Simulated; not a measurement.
## Two runs on CdO

Structure from Materials Project entry mp-1132 (possibly hypothetical), not relaxed further. The listed cell was then made from it by scaling, straining or moving an atom.

First run: DFT, PBE, all-electron PAW with datasets made for the crystal, scalar-relativistic.

Command: `dft run input.yaml --threads 1 --pin off --max-ram 2048MiB --backend cpu --events-out ev --progress --plain --runs-dir out` The run took 35 s on 1 thread of Arm Neoverse V1, on a shared host, peak memory 0.76 GiB.

```yaml
crystal:
  lattice:
    - [0.0, 2.3609927699, 2.3609927699]
    - [2.3609927699, 0.0, 2.3609927699]
    - [2.3609927699, 2.3609927699, 0.0]
  atoms:
    - { symbol: Cd, position: [0.0, 0.0, 0.0] }
    - { symbol: O, position: [0.4745869616, 0.5254130384, 0.5254130384] }
kpoints:
  mp_grid: { grid: [13, 13, 13] }
scf:
  occupations: { method: fermi_dirac, width: 0.05 }
hamiltonian:
  xc: pbe
  pseudopotentials: { kind: all_electron, datasets: crystal }
output:
  forces: true
  stress: true
  eigenvalues: true
  efg: { contact_densities: true }
```

Result: converged; pressure 4.74 GPa; largest force 0.440 eV/Å; no gap on the k mesh; 9 SCF iterations.

The input is then changed:

```diff
@@ -10,8 +10,9 @@
   mp_grid: { grid: [13, 13, 13] }
 scf:
-  occupations: { method: fermi_dirac, width: 0.05 }
+  occupations: { method: gaussian, width: 0.025 }
 hamiltonian:
   xc: pbe
   pseudopotentials: { kind: all_electron, datasets: crystal }
+  dispersion: d3bj
 output:
   forces: true
@@ -19,3 +20,5 @@
   eigenvalues: true
   efg: { contact_densities: true }
+basis:
+  xc_grid: 4
```

**Question.** What does the second run give?

**Answer.** It converged; pressure 1.24 GPa; largest force 0.439 eV/Å; no gap on the k mesh; 9 SCF iterations.
